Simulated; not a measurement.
InBiO₃ (Pna2_1) from a database of computed structures, relaxed with r2SCAN. Space group Pna2_1 (No. 33), orthorhombic; a = 5.965 Å, b = 5.624 Å, c = 8.437 Å in the conventional setting, 14.15 Å³ an atom. In has 6 O at 2.14–2.29 Å; Bi has 5 O at 2.19–2.53 Å; O has 2 In at 2.17–2.19 Å and 2 Bi at 2.29–2.53 Å; O has 2 In at 2.14–2.29 Å and 2 Bi at 2.28–2.44 Å; O has 2 In at 2.15–2.21 Å and 1 Bi at 2.19 Å.

```cif
data_structure
_symmetry_space_group_name_H-M 'Pna2_1'
_symmetry_Int_Tables_number 33
_cell_length_a 5.9650
_cell_length_b 5.6236
_cell_length_c 8.4374
_cell_angle_alpha 90.000
_cell_angle_beta 90.000
_cell_angle_gamma 90.000
_cell_volume 283.03
loop_
_atom_site_label
_atom_site_type_symbol
_atom_site_symmetry_multiplicity
_atom_site_Wyckoff_symbol
_atom_site_fract_x
_atom_site_fract_y
_atom_site_fract_z
_atom_site_occupancy
In1 In 4 a 0.50222 0.99764 0.48337 1
Bi1 Bi 4 a 0.93808 0.99507 0.20418 1
O1 O 4 a 0.79534 0.80295 0.56158 1
O2 O 4 a 0.45432 0.11097 0.74229 1
O3 O 4 a 0.16711 0.16308 0.47888 1
```

4 runs of the program on this cell differ in the functional (and in the settings that go with it). Levels are in eV from each run's valence top; v1 is the last filled band, c1 the first empty one.

Run A, mean stress 0.0 GPa (compression positive):

| point | v2 | v1 | c1 | c2 |
| --- | --- | --- | --- | --- |
| Γ | -0.27 | -0.14 | 3.67 | 3.70 |
| X | -0.07 | -0.07 | 3.85 | 3.85 |
| S | -0.31 | -0.31 | 3.67 | 3.67 |

Run B, mean stress +5.2 GPa (compression positive):

| point | v2 | v1 | c1 | c2 |
| --- | --- | --- | --- | --- |
| Γ | -0.26 | -0.14 | 3.14 | 3.27 |
| X | -0.07 | -0.07 | 3.38 | 3.38 |
| S | -0.30 | -0.30 | 3.26 | 3.26 |

Run C, mean stress -1.2 GPa (compression positive):

| point | v2 | v1 | c1 | c2 |
| --- | --- | --- | --- | --- |
| Γ | -0.27 | -0.12 | 4.42 | 4.44 |
| X | -0.06 | -0.06 | 4.60 | 4.60 |
| S | -0.32 | -0.32 | 4.39 | 4.39 |

Run D, mean stress -1.3 GPa (compression positive):

| point | v2 | v1 | c1 | c2 |
| --- | --- | --- | --- | --- |
| Γ | -0.27 | -0.13 | 5.13 | 5.16 |
| X | -0.06 | -0.06 | 5.32 | 5.32 |
| S | -0.32 | -0.32 | 5.11 | 5.11 |

Problem. Match the runs to PBE, r2SCAN, HSE06, PBE0.

Solution. A is r2SCAN, B is PBE, C is HSE06, D is PBE0. In order of the gap: PBE 3.02, r2SCAN 3.50, HSE06 4.22, PBE0 4.93 eV. The stress vanishes for r2SCAN, which relaxed the cell.

Calculated for a static, non-magnetic cell.

Spin-orbit coupling is left out, which matters wherever the heavy atoms make up the band edges.

The program warns that its thresholds are loose for a hybrid's stress.

The meshes of the hybrids are coarse, so their gaps aren't converged to the digits shown.

Wall-clock times with 20 atoms in the input: r2SCAN single point, 11 s; PBE band structure, 22 s; PBE relaxation, 35 s; r2SCAN relaxation, 49 s; PBE0 single point, 3.1 min; HSE06 single point, 3.2 min. They ran on one NVIDIA H100 GPU, with 2 threads of AMD EPYC 7R13 (Zen 3). This isn't a like-for-like benchmark. The hosts were shared with other jobs. The program was a development build.
